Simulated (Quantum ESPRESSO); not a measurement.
# Al (Fm-3m) in Quantum ESPRESSO: further runs

Aim: see how the results for Al move with the level of theory and the settings. Levels: RPBE+D4, revPBE+D4. Tasks: equation of state.

All numbers are computed with Quantum ESPRESSO 7.5; they aren't measurements. Logs are shortened: lines on timing, memory, paths and dates and some standing lists are left out, and cuts for length are marked.

## 1. The structure

Symmetry: Fm-3m, No. 225, cubic system. The conventional cell has a = 4.050 Å, b = 4.050 Å, c = 4.050 Å, α = 90.00°, β = 90.00°, γ = 90.00°. Al (site symmetry m-3m) has 12 Al at 2.86 Å as nearest neighbours.

## 2. Equation of state, RPBE+D4

run.py reads:

```python
import numpy as np
from ase.calculators.espresso import Espresso, EspressoProfile
from ase import Atoms

atoms = Atoms(['Al'],
              cell=[[0.0, 2.024805, 2.024805], [2.024805, 0.0, 2.024805], [2.024805, 2.024805, 0.0]],
              scaled_positions=[[0.0, 0.0, 0.0]],
              pbc=True)

input_data = {
    'control': {'calculation': 'scf', 'prefix': 'pwscf', 'outdir': './tmp', 'tprnfor': True, 'tstress': True, 'disk_io': 'nowf'},
    'system': {'ecutwfc': 40.0, 'nbnd': 6, 'input_dft': 'rpbe', 'occupations': 'smearing', 'smearing': 'fd', 'degauss': 0.00367493},
    'electrons': {'conv_thr': 2e-10, 'electron_maxstep': 120, 'mixing_beta': 0.5},
}
pseudopotentials = {'Al': 'Al.upf'}
profile = EspressoProfile(command='pw.x', pseudo_dir='pseudo')
dft = Espresso(profile=profile, input_data=input_data, pseudopotentials=pseudopotentials, kpts=(11, 11, 11), koffset=(0, 0, 0))
from ase.calculators.mixing import SumCalculator
from dftd4.ase import DFTD4
d4 = DFTD4(method='rpbe')
atoms.calc = SumCalculator([dft, d4])

from ase.eos import EquationOfState
from ase.units import GPa
cell, v, e = atoms.cell.copy(), [], []
for x in [0.94, 0.96, 0.98, 1.0, 1.02, 1.04, 1.06]:
    atoms.set_cell(cell * x ** (1 / 3), scale_atoms=True)
    v.append(atoms.get_volume() / len(atoms))
    e.append(atoms.get_potential_energy() / len(atoms))
    print(f'V {v[-1]:.6f} A^3/atom  E {e[-1]:.8f} eV/atom')
v0, e0, b0 = EquationOfState(v, e, eos='birchmurnaghan').fit()
print(f'V0 {v0:.5f} A^3/atom  E0 {e0:.6f} eV/atom  B0 {b0 / GPa:.2f} GPa')
```

Potentials or basis: PseudoDojo 0.4.1 SR PBE standard.

Started as:

```console
$ OMP_NUM_THREADS=1 python run.py
```

The log of the run:

```text
<dir> UserWarning: The minimum volume of your fit is not in your volumes.  You may not have a minimum in your dataset!
  warnings.warn(
V 15.606570 A^3/atom  E -63.76222932 eV/atom
V 15.938625 A^3/atom  E -63.75651873 eV/atom
V 16.270679 A^3/atom  E -63.74743285 eV/atom
V 16.602734 A^3/atom  E -63.73534543 eV/atom
V 16.934789 A^3/atom  E -63.72057836 eV/atom
V 17.266843 A^3/atom  E -63.70344170 eV/atom
V 17.598898 A^3/atom  E -63.68423168 eV/atom
V0 15.28834 A^3/atom  E0 -63.764117 eV/atom  B0 94.98 GPa
```

espresso.pwi:

```text
&CONTROL
   calculation      = 'scf'
   tstress          = .true.
   tprnfor          = .true.
   outdir           = './tmp'
   prefix           = 'pwscf'
   disk_io          = 'nowf'
   pseudo_dir       = 'pseudo'
/
&SYSTEM
   nbnd             = 6
   ecutwfc          = 40.0
   occupations      = 'smearing'
   degauss          = 0.00367493
   smearing         = 'fd'
   input_dft        = 'rpbe'
   ntyp             = 1
   nat              = 1
   ibrav            = 0
/
&ELECTRONS
   electron_maxstep = 120
   conv_thr         = 2e-10
   mixing_beta      = 0.5
/
&IONS
/
&CELL
/
&FCP
/
&RISM
/
ATOMIC_SPECIES
Al 26.9815385 Al.upf

K_POINTS automatic
11 11 11  0 0 0

CELL_PARAMETERS angstrom
0.00000000000000 2.06451714090462 2.06451714090462
2.06451714090462 0.00000000000000 2.06451714090462
2.06451714090462 2.06451714090462 0.00000000000000

ATOMIC_POSITIONS angstrom
Al 0.0000000000 0.0000000000 0.0000000000
```

espresso.pwo:

```text
This program is part of the open-source Quantum ESPRESSO suite
     for quantum simulation of materials; please cite
         "P. Giannozzi et al., J. Phys.:Condens. Matter 21 395502 (2009);
         "P. Giannozzi et al., J. Phys.:Condens. Matter 29 465901 (2017);
         "P. Giannozzi et al., J. Chem. Phys. 152 154105 (2020);
     in publications or presentations arising from this work. More details at

Warning: card &CELL ignored
Warning: card &FCP ignored
Warning: card &RISM ignored

     IMPORTANT: XC functional enforced from input :
     Exchange-correlation= RPBE
                           (   1   4  44   4   0   0   0)
     Any further DFT definition will be discarded
     Please, verify this is what you really want

     Message from routine setup:
     using ibrav=0 with symmetry is DISCOURAGED, use correct ibrav instead

     G-vector sticks info
     --------------------
     sticks:   dense  smooth     PW     G-vecs:    dense   smooth      PW
     Sum         337     337    121                 4015     4015     821

     Using Slab Decomposition

     bravais-lattice index     =            0
     lattice parameter (alat)  =       5.5174  a.u.
     unit-cell volume          =     118.7633 (a.u.)^3
     number of atoms/cell      =            1
     number of atomic types    =            1
     number of electrons       =         3.00
     number of Kohn-Sham states=            6
     kinetic-energy cutoff     =      40.0000  Ry
     charge density cutoff     =     160.0000  Ry
     scf convergence threshold =      2.0E-10
     mixing beta               =       0.5000
     number of iterations used =            8  plain     mixing
     Exchange-correlation= RPBE
                           (   1   4  44   4   0   0   0)

     celldm(1)=   5.517373  celldm(2)=   0.000000  celldm(3)=   0.000000
     celldm(4)=   0.000000  celldm(5)=   0.000000  celldm(6)=   0.000000

     crystal axes: (cart. coord. in units of alat)
               a(1) = (   0.000000   0.707107   0.707107 )
               a(2) = (   0.707107   0.000000   0.707107 )
               a(3) = (   0.707107   0.707107   0.000000 )

     reciprocal axes: (cart. coord. in units 2 pi/alat)
               b(1) = ( -0.707107  0.707107  0.707107 )
               b(2) = (  0.707107 -0.707107  0.707107 )
               b(3) = (  0.707107  0.707107 -0.707107 )

     PseudoPot. # 1 for Al read from file:
     Al.upf
     Pseudo is Norm-conserving + core correction, Zval =  3.0
     Generated using ONCVPSP code by D. R. Hamann
     Using radial grid of 1876 points,  6 beta functions with:
                l(1) =   0
                l(2) =   0
                l(3) =   1
                l(4) =   1
                l(5) =   2
                l(6) =   2

     atomic species   valence    mass     pseudopotential
     Al                3.00    26.98154     Al( 1.00)

     48 Sym. Ops., with inversion, found

   Cartesian axes

     site n.     atom                  positions (alat units)
         1        Al     tau(   1) = (   0.0000000   0.0000000   0.0000000  )

     number of k points=    56  Fermi-Dirac smearing, width (Ry)=  0.0037
                       cart. coord. in units 2pi/alat
        k(    1) = (   0.0000000   0.0000000   0.0000000), wk =   0.0015026
        k(    2) = (   0.0642824   0.0642824  -0.0642824), wk =   0.0120210
        k(    3) = (   0.1285649   0.1285649  -0.1285649), wk =   0.0120210
        k(    4) = (   0.1928473   0.1928473  -0.1928473), wk =   0.0120210
        k(    5) = (   0.2571297   0.2571297  -0.2571297), wk =   0.0120210
        k(    6) = (   0.3214122   0.3214122  -0.3214122), wk =   0.0120210
[... 48 lines left out ...]
        k(   55) = (  -0.0642824  -0.4499770   0.7071068), wk =   0.0360631
        k(   56) = (   0.0000000  -0.3856946   0.6428243), wk =   0.0360631

     Dense  grid:     4015 G-vectors     FFT dimensions: (  24,  24,  24)

     Initial potential from superposition of free atoms

     starting charge       2.9976, renormalised to       3.0000
     Starting wfcs are    4 randomized atomic wfcs +    2 random wfcs

     Self-consistent Calculation

     iteration #  1     ecut=    40.00 Ry     beta= 0.50
     Davidson diagonalization with overlap
     ethr =  1.00E-02,  avg # of iterations =  6.2

     Threshold (ethr) on eigenvalues was too large:
     Diagonalizing with lowered threshold

     Davidson diagonalization with overlap
     ethr =  1.94E-04,  avg # of iterations =  3.7

     total energy              =      -4.63541544 Ry
     estimated scf accuracy    <       0.00573411 Ry

     iteration #  2     ecut=    40.00 Ry     beta= 0.50
     Davidson diagonalization with overlap
     ethr =  1.91E-04,  avg # of iterations =  1.1

     total energy              =      -4.63512489 Ry
     estimated scf accuracy    <       0.00129526 Ry

     iteration #  3     ecut=    40.00 Ry     beta= 0.50
     Davidson diagonalization with overlap
     ethr =  4.32E-05,  avg # of iterations =  1.7

     total energy              =      -4.63515620 Ry
     estimated scf accuracy    <       0.00000185 Ry

     iteration #  4     ecut=    40.00 Ry     beta= 0.50
     Davidson diagonalization with overlap
     c_bands:  1 eigenvalues not converged
     c_bands:  1 eigenvalues not converged
     c_bands:  1 eigenvalues not converged
     ethr =  6.15E-08,  avg # of iterations =  5.1

     total energy              =      -4.63515873 Ry
     estimated scf accuracy    <       0.00000002 Ry

     iteration #  5     ecut=    40.00 Ry     beta= 0.50
     Davidson diagonalization with overlap
     ethr =  7.61E-10,  avg # of iterations =  2.3

     total energy              =      -4.63515874 Ry
     estimated scf accuracy    <          6.6E-10 Ry

     iteration #  6     ecut=    40.00 Ry     beta= 0.50
     Davidson diagonalization with overlap
     ethr =  2.21E-11,  avg # of iterations =  2.1

     End of self-consistent calculation

          k = 0.0000 0.0000 0.0000 (   531 PWs)   bands (ev):

    -3.4146  19.5424  19.5424  20.5556  20.5556  20.5556

          k = 0.0643 0.0643-0.0643 (   531 PWs)   bands (ev):

    -3.1995  16.6222  18.8054  18.8054  21.3730  21.6049

          k = 0.1286 0.1286-0.1286 (   519 PWs)   bands (ev):

    -2.5559  13.1004  18.0598  18.0598  21.1934  22.4463
[... 75 lines left out ...]
     1.9447   5.6984  11.7518  15.9324  17.7882  22.1269

          k =-0.0643-0.3214 0.3214 (   510 PWs)   bands (ev):

     0.2023   8.3990  11.6067  17.0981  19.0405  21.9359

          k = 0.0000-0.2571 0.2571 (   509 PWs)   bands (ev):

    -1.1353  11.0144  12.2720  18.6012  20.6062  21.7595

          k = 0.3857 0.0000-0.0000 (   504 PWs)   bands (ev):

    -0.8529  14.1284  14.1284  14.1661  14.2787  17.3349

          k = 0.4500 0.0643-0.0643 (   505 PWs)   bands (ev):

     0.2011  11.2524  12.2755  13.6979  15.0184  18.0757
[... 27 lines left out ...]
     4.0860   7.3104   7.8620  13.1447  14.6760  19.9589

          k =-0.0000-0.5143 0.5143 (   504 PWs)   bands (ev):

     5.4913   5.7037   6.9686  13.7027  15.3645  23.0650

          k = 0.6428-0.0000 0.0000 (   504 PWs)   bands (ev):

     3.5420   6.7852  12.5909  12.6488  12.6488  15.8402

          k =-0.0000-0.6428 0.6428 (   500 PWs)   bands (ev):

     4.6436   5.8310  10.2027  12.7111  13.9384  17.0956

          k = 0.2571 0.1286 0.0000 (   512 PWs)   bands (ev):

    -1.9860  13.1320  14.1903  18.6241  18.8709  20.4447

          k = 0.3214 0.1928-0.0643 (   514 PWs)   bands (ev):

    -0.9233  10.2561  13.3700  16.8545  19.0441  21.8792

          k = 0.3857 0.2571-0.1286 (   515 PWs)   bands (ev):

     0.5522   7.3167  13.2725  15.3970  19.0724  21.2352
[... 19 lines left out ...]
     3.8661   4.6136  10.6991  12.8313  18.7808  22.1077

          k =-0.0643-0.3214 0.4500 (   505 PWs)   bands (ev):

     1.8744   7.0598  10.2943  13.7994  19.7323  21.6242

          k = 0.0000-0.2571 0.3857 (   510 PWs)   bands (ev):

     0.2722   9.4219  10.7245  15.1484  20.9377  20.9967

          k = 0.5143 0.1286 0.0000 (   511 PWs)   bands (ev):

     1.3850  10.4741  10.4880  11.6841  16.3339  18.2387

          k =-0.1286-0.5143 0.6428 (   502 PWs)   bands (ev):

     2.9653   8.1176   9.1084  11.3211  17.0924  20.3060

          k =-0.0643-0.4500 0.5785 (   503 PWs)   bands (ev):

     4.8966   5.6966   8.1569  11.7340  17.6739  23.1842

          k = 0.0000-0.3857 0.5143 (   515 PWs)   bands (ev):

     3.5940   6.7652   8.0598  12.5712  18.5477  24.1326

          k =-0.0643-0.5785 0.7071 (   496 PWs)   bands (ev):

     3.8142   7.0574   9.9570  11.1575  15.8110  17.7576

          k =-0.0000-0.5143 0.6428 (   495 PWs)   bands (ev):

     5.1734   6.3848   7.8704  11.0569  16.8354  20.0763
[... 7 lines left out ...]
     4.0611   6.2526   9.4663  10.2145  20.8359  21.7197

          k =-0.0643-0.4500 0.7071 (   501 PWs)   bands (ev):

     4.6285   7.8284   7.8541   9.1717  19.5104  20.9611

          k = 0.0000-0.3857 0.6428 (   507 PWs)   bands (ev):

     5.9744   6.2344   7.5005   9.2580  20.6518  23.2867

     the Fermi energy is     7.3023 ev

!    total energy              =      -4.63515874 Ry
     estimated scf accuracy    <          8.1E-11 Ry
     smearing contrib. (-TS)   =      -0.00030343 Ry
     internal energy E=F+TS    =      -4.63485531 Ry

     The total energy is F=E-TS. E is the sum of the following terms:
     one-electron contribution =       2.78047262 Ry
     hartree contribution      =       0.00694617 Ry
     xc contribution           =      -2.13390895 Ry
     ewald contribution        =      -5.28836515 Ry

     convergence has been achieved in   6 iterations

     Forces acting on atoms (cartesian axes, Ry/au):

     atom    1 type  1   force =     0.00000000    0.00000000    0.00000000

     Total force =     0.000000     Total SCF correction =     0.000000

     Computing stress (Cartesian axis) and pressure

          total   stress  (Ry/bohr**3)                   (kbar)     P=      -44.52
  -0.00030262  -0.00000000   0.00000000          -44.52       -0.00        0.00
  -0.00000000  -0.00030262   0.00000000           -0.00      -44.52        0.00
   0.00000000   0.00000000  -0.00030262            0.00        0.00      -44.52

=------------------------------------------------------------------------------=
   JOB DONE.
=------------------------------------------------------------------------------=
```

Wall time 24 s (1 thread of Arm Neoverse V1, shared host); peak memory 0.08 GiB.

Results:

```
Equilibrium volume : 15.29 Å³/atom (rough: see the caveat)
Bulk modulus       : 95 GPa (rough)
```

Energy against volume, from the lowest point:
| volume (Å³/atom) | energy (meV/atom) |
| --- | --- |
| 15.607 | 0.00 |
| 15.939 | 5.71 |
| 16.271 | 14.80 |
| 16.603 | 26.88 |
| 16.935 | 41.65 |
| 17.267 | 58.79 |
| 17.599 | 78.00 |

Caveat: the potentials were made for another functional, which shifts forces and pressure; the minimum lies near or beyond the end of the volumes run.

[end of part 1 of 2]
